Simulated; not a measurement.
# Defects and dopants in Ga2O3

Calculated with a plane-wave PAW code (scalar-relativistic, PAW set soft_2), not measured. The host crystal, relaxed (Kohn–Sham gap 2.22 eV):

```yaml
crystal:
  lattice:
    - [6.13871, -1.52366, 0.00364]
    - [6.13871, 1.52366, 0.00364]
    - [-1.38044, 0.00000, 5.64415]
  atoms:
    - { symbol: Ga, position: [0.34127, 0.34127, 0.68542] }
    - { symbol: Ga, position: [0.65873, 0.65873, 0.31458] }
    - { symbol: Ga, position: [0.90948, 0.90948, 0.20461] }
    - { symbol: Ga, position: [0.09052, 0.09052, 0.79539] }
    - { symbol: O, position: [0.50377, 0.50377, 0.74407] }
    - { symbol: O, position: [0.49623, 0.49623, 0.25593] }
    - { symbol: O, position: [0.82678, 0.82678, 0.43723] }
    - { symbol: O, position: [0.17322, 0.17322, 0.56277] }
    - { symbol: O, position: [0.16527, 0.16527, 0.10959] }
    - { symbol: O, position: [0.83473, 0.83473, 0.89041] }
```

Atoms are relaxed in small periodic supercells at the host's cell. Formation energies are those of the neutral defect, with atoms from and to the elements' standard states and no corrections; they are left out where an element with a U changes, an open 4f shell is known to end too high at times, atoms moved far or the cell holds a carrier in a band. Distances are those to the atoms of the nearest element, out to 1.25 times the shortest (mean and range); atoms of other elements can lie among them. They are left out where the atom moved off its site or the cell is too small to hold the shell. Moments under 0.05 μB aren't shown.

```
         defect  method  host atoms  formation energy (eV)  moment on the added atom (μB)               nearest element, host → defect (Å)    notes
Ge on a Ga site  PBEsol          40                      –                              –   6 O: 2.00 (1.94 to 2.08) → 1.94 (1.90 to 2.01)  b c d e
Se on an O site  PBEsol          40                   5.31                              –  3 Ga: 1.88 (1.84 to 1.94) → 2.26 (2.25 to 2.27)        –
Sr on a Ga site  PBEsol          40                      –                              –   6 O: 2.00 (1.94 to 2.08) → 2.36 (2.26 to 2.43)        d
 Y on a Ga site  PBEsol          40                  -3.39                              –   6 O: 2.00 (1.94 to 2.08) → 2.21 (2.13 to 2.29)        –
Zr on a Ga site  PBEsol          40                      –                              –   6 O: 2.00 (1.94 to 2.08) → 2.09 (2.01 to 2.18)  b c d e
Cd on a Ga site  PBEsol          40                      –                           0.11   6 O: 2.00 (1.94 to 2.08) → 2.19 (2.12 to 2.25)        d
In on a Ga site  PBEsol          40                   1.05                              –   6 O: 2.00 (1.94 to 2.08) → 2.14 (2.08 to 2.20)        –
Te on an O site  PBEsol          40                      –                              –                                                –        a
La on a Ga site  PBEsol          40                  -1.98                              –   6 O: 2.00 (1.94 to 2.08) → 2.34 (2.23 to 2.43)        –
```

Notes: a, atoms moved by 0.8 Å or more, so the name tells the start and not the end, and no energy is given; b, bands were filled unevenly over the k points at some point of the run; c, the moment set at the start was not kept; d, the neutral cell holds a carrier in a band of the host; e, the odd electron ends without a moment, so a state with one unpaired electron may lie lower.

Among the PBEsol rows the formation energy rises in the order Y on a Ga site (-3.39), La on a Ga site (-1.98), In on a Ga site (1.05), Se on an O site (5.31).

Caveats: one start alone; small cells.

Cost: 34 of the runs behind this needed 4.6 s to 5.6 min of wall time each (median 24 s), on 8 threads of various AMD EPYC and Arm Neoverse processors. For example: PBEsol single point (6 runs, 40 atoms), 4.6 to 12 s each; PBEsol cell relaxation (6 runs, 10 atoms), 9.8 to 31 s each; PBEsol relaxation (13 runs, 40 atoms), 27 s to 5.6 min each; PBEsol phonon run (3 runs), 3.5 to 4.3 min each. Launch command: `dft run input.yaml --threads 8 --pin off --max-ram 16384MiB --backend cpu --events-out ev --progress --plain --runs-dir out`. Each time covers all that its run computed. The machines were shared with other jobs. The program was a development build.
